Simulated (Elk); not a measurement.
GaP in Elk: the effect of functional

GaP:

```
Ga P
1.0
     0.00000    2.72525    2.72525
     2.72525    0.00000    2.72525
     2.72525    2.72525    0.00000
Ga P
1 1
Direct
  0.00000 0.00000 0.00000
  0.75000 0.75000 0.75000
```

Alike in all runs:

| Item | Value |
| --- | --- |
| Program | Elk 11.2.3 (patched build) |
| Task | band structure |
| Potentials or basis | APW+lo |
| rgkmax | 8 |
| k mesh | 8 × 8 × 8 |
| Occupations | fermi-dirac, width 0.05 eV |
| Spin | no spin polarisation |

Q: One run gave: gap on the mesh 1.64 eV. Which functional did it use?
A. LDA
B. PBEsol
C. PBE

A: C.

| functional | gap on the mesh (eV) |
| --- | --- |
| PBE | 1.64 |
| LDA | 1.49 |
| PBEsol | 1.51 |

Caveats: some core charge leaks from the spheres.

A k mesh can miss the band edges.

Timing: 3 timed runs behind this (inputs of 2 atoms) took 20 to 22 s of wall time each, on 2 threads of Intel Xeon Platinum 8488C (Sapphire Rapids). The hosts were shared with other jobs.
